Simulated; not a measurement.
**CuPd under changes of volume**

One of the cells (13.140 Å³/atom); the others are scaled copies at fixed shape and fractional positions:

```
CELL_PARAMETERS angstrom
1.34549 0.77682 4.19064
-1.34549 0.77682 4.19064
0.00000 -1.55363 4.19064
ATOMIC_POSITIONS crystal
Pd 0.50000 0.50000 0.50000
Cu 0.00000 0.00000 0.00000
```

The cell comes from a database or a generator and needn't be the stable form of this composition.

| Quantity | Value |
| --- | --- |
| Program | unnamed code |
| Functional | PBE0 |
| Potentials or basis | built-in PAW |
| Cutoff | 420 eV (not typed: the program's choice for these potentials) |
| k mesh | 8 × 8 × 8 |
| Occupations | fermi-dirac, width 0.05 eV |
| Spin | no spin polarisation |

| volume (Å³/atom) | energy over the lowest point (meV/atom) | pressure (GPa) |
| --- | --- | --- |
| 12.604 | 46.91 | 14.9 |
| 12.872 | 25.54 | 10.5 |
| 13.140 | 10.63 | 6.7 |
| 13.408 | ? | ? |
| 13.676 | 0.00 | -0.1 |

**Question.** What does the run at 13.408 Å³/atom give?

**Answer.** Energy over the lowest point 2.49 meV/atom; pressure 3.1 GPa.

Worked out: A Birch-Murnaghan fit of order 2 (a polynomial in V^(-2/3)) to the other rows has its minimum at 13.67 Å³/atom with B0 = V·E''(V) = 159 GPa at fixed shape and positions, which overstates the stiffness. It gives 2.50 meV/atom at 13.408 Å³/atom, against the run's 2.49, and -dE/dV = 3.2 GPa, against 3.1.

Energies are extrapolated to zero smearing.

Caveats: the PAW data sets come from PBE, with cores solved anew for the run's functional, which leaves a small shift of forces and pressure; the thresholds are loose for stress.

Timing: 5 timed runs behind this (PBE0 single point; inputs of 2 atoms) took 48 s to 2.1 min of wall time each (median 1.8 min), on one NVIDIA H100 GPU, with 2 threads of AMD EPYC 7R13 (Zen 3). The hosts were shared, and the program was a development build.
